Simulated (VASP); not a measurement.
Wanted: the native input for a VASP 6.6.1 run.

- Task: single point
- Functional: PBEsol
- Potentials or basis: VASP PAW PBE potentials, release 64 (Be, Te)
- Cutoff: 520 eV
- k mesh: 9 × 9 × 4
- Occupations: gaussian, width 0.02 eV
- Spin: no spin polarisation
- Dipole correction: no
- Further INCAR settings: ALGO = Normal; EDIFF = 1e-06; NBANDS = 16

The structure of BeTe lies in POSCAR:

```
BeTe
1.0
    3.9475242065      0.0000000000      0.0000000000
   -1.9737621032      3.4186562448      0.0000000000
    0.0000000000      0.0000000000      6.5199110354
Be Te
2 2
Direct
    0.6666666667      0.3333333333      0.5007800123
    0.3333333333      0.6666666667      0.0007800123
    0.6666666667      0.3333333333      0.8742209877
    0.3333333333      0.6666666667      0.3742209877
```

The cell comes from a database or a generator and needn't be the stable form of this composition.

These files were run (other wordings do the same):

INCAR

```
SYSTEM = BeTe
ALGO     = Normal         ! electronic algorithm
EDIFF    = 1E-6           ! SCF threshold, eV
ENCUT    = 520            ! plane-wave cutoff, eV
GGA      = PS             ! functional
ISIF     = 2              ! what is computed and relaxed
ISMEAR   = 0              ! smearing method
LASPH    = .TRUE.         ! aspherical terms in the spheres
LCHARG   = .FALSE.        ! write CHGCAR
LREAL    = .FALSE.        ! projectors in reciprocal space
LWAVE    = .FALSE.        ! write WAVECAR
NBANDS   = 16             ! bands
NELM     = 100            ! most SCF steps
PREC     = Accurate       ! precision mode
SIGMA    = 0.02           ! smearing width, eV
```

KPOINTS

```
k-points
0
G
  9 9 4
  0 0 0
```

Potentials or basis: VASP PAW PBE potentials, release 64 (Be, Te).

The run is started by

```sh
$ cat potpaw_PBE.64/Be/POTCAR potpaw_PBE.64/Te/POTCAR > POTCAR
$ mpirun -np 1 vasp_std > vasp.out
```

It gave:

The pressure is 0.3 GPa and the band gap on the k mesh is 2.12 eV, indirect (least direct gap 2.75 eV).

Caveat: the PAW data sets were made with another functional, which shifts forces and pressure a little; spin-orbit coupling is left out, which moves the levels of the heavy elements; an odd mesh through Γ misses points on the zone boundary, where band edges often lie.

It took 19 s on 1 thread of Intel(R) Xeon(R) 6975P-C (Granite Rapids) (shared host), peak memory 0.22 GiB.
